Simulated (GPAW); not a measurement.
TiS2:

```
Ti S
1.0
     3.41200    0.00000    0.00000
    -1.70600    2.95488    0.00000
     0.00000    0.00000    5.69500
Ti S
1 2
Cartesian
  0.0000 0.0000 0.0000
  1.7060 0.9850 4.2713
  0.0000 1.9699 1.4238
```

```yaml
Program: GPAW 26.7.0
Task: single point
Functional: PBE
Potentials_or_basis: GPAW PAW data sets (gpaw-data 1.2.1)
Cutoff: 600 eV
Basis: pw
k_mesh: 9 × 9 × 5
Occupations: fermi-dirac, width 0.05 eV
Spin: no spin polarisation
```

On this cell: pressure 0.4 GPa; largest force 0.096 eV/Å; band gap on the k mesh none (metal or under the smearing width).

The same run follows on a disturbed copy (atoms moved at random, drawn with an rms of 0.05 Å):

```xyz
3
Lattice="3.4120 0.0000 0.0000 -1.7060 2.9549 0.0000 0.0000 0.0000 5.6950" Properties=species:S:1:pos:R:3 pbc="T T T"
Ti    0.0654   -0.0081   -0.0013
S     1.7165    0.9829    4.2682
S     0.0343    1.9488    1.4553
```

Problem. What does the disturbed cell give?

Solution. The energy (extrapolated to zero smearing) moves by +3.9 meV/atom; pressure -0.6 GPa; largest force 0.418 eV/Å; band gap on the k mesh none (metal or under the smearing width).

Forces on the atoms (eV/Å):
```
Ti  -0.065 -0.009  0.217
S    0.115 -0.047  0.195
S   -0.049  0.056 -0.412
```

Stress tensor (GPa, compression positive):
```
-0.70  0.20 -0.62
 0.20 -0.51  0.38
-0.62  0.38 -0.46
```

Cost: of two timed runs behind this (PBE single point; inputs of 3 atoms), the shorter took 28 s of wall time and the longer 3 min, on one thread of Arm Neoverse V1 or Intel Xeon Platinum 8488C (Sapphire Rapids). The hosts were shared with other jobs.
